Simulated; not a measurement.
SrGaSnH:

```
Sn Sr Ga H
1.0
     4.48290    0.00000    0.00000
    -2.24145    3.88231    0.00000
     0.00000    0.00000    5.19120
Sn Sr Ga H
1 1 1 1
Direct
  0.33333 0.66667 0.45210
  0.00000 0.00000 0.00000
  0.66667 0.33333 0.60060
  0.66667 0.33333 0.93660
```

```yaml
Program: an electronic-structure code
Task: single point
Functional: PBE
Potentials_or_basis: built-in PAW
Cutoff: "420 eV (not typed: the program's choice for these potentials)"
k_mesh: 7 × 7 × 5
Occupations: fermi-dirac, width 0.05 eV
Spin: no spin polarisation
```

On this cell: pressure 0.0 GPa; largest force 0.014 eV/Å; band gap on the k mesh 0.52 eV, indirect (least direct gap 0.68 eV).

The same run follows on a disturbed copy (atoms moved at random, drawn with an rms of 0.05 Å):

```
Sn Sr Ga H
1.0
     4.48290    0.00000    0.00000
    -2.24145    3.88231    0.00000
     0.00000    0.00000    5.19120
Sn Sr Ga H
1 1 1 1
Direct
  0.33038 0.68411 0.45537
  0.00016 0.99438 0.00449
  0.65235 0.33091 0.59838
  0.65986 0.34031 0.93270
```

Q: What does the disturbed cell give?

A: The energy moves by +7.9 meV/atom; pressure 0.2 GPa; largest force 0.616 eV/Å; band gap on the k mesh 0.32 eV, indirect (least direct gap 0.51 eV).

Forces in eV/Å, atoms in the order of the input:
```
Sn   0.032 -0.610 -0.078
Sr  -0.152  0.101 -0.055
Ga   0.099  0.528  0.058
H    0.022 -0.019  0.075
```

Stress tensor (GPa, compression positive):
```
-0.31  0.01 -0.01
 0.01  0.86  0.51
-0.01  0.51  0.11
```

Caveats: odd divisions of the mesh miss points on the zone boundary, where band edges often lie, so the gap on the mesh can be too wide; spin-orbit coupling is left out, which moves the levels of the heavy elements.

A k mesh can miss the band edges.

Time and hardware: of two timed runs behind this (PBE single point; inputs of 4 atoms), the shorter took 6.3 s of wall time and the longer 22 s, on 2 threads of Intel Xeon at 2.7 GHz. Launch command: `dft run input.yaml --threads 2 --pin off --max-ram 5120MiB --backend cpu --events-out ev --progress --plain --runs-dir out`. The hosts were shared, and the program was a development build.
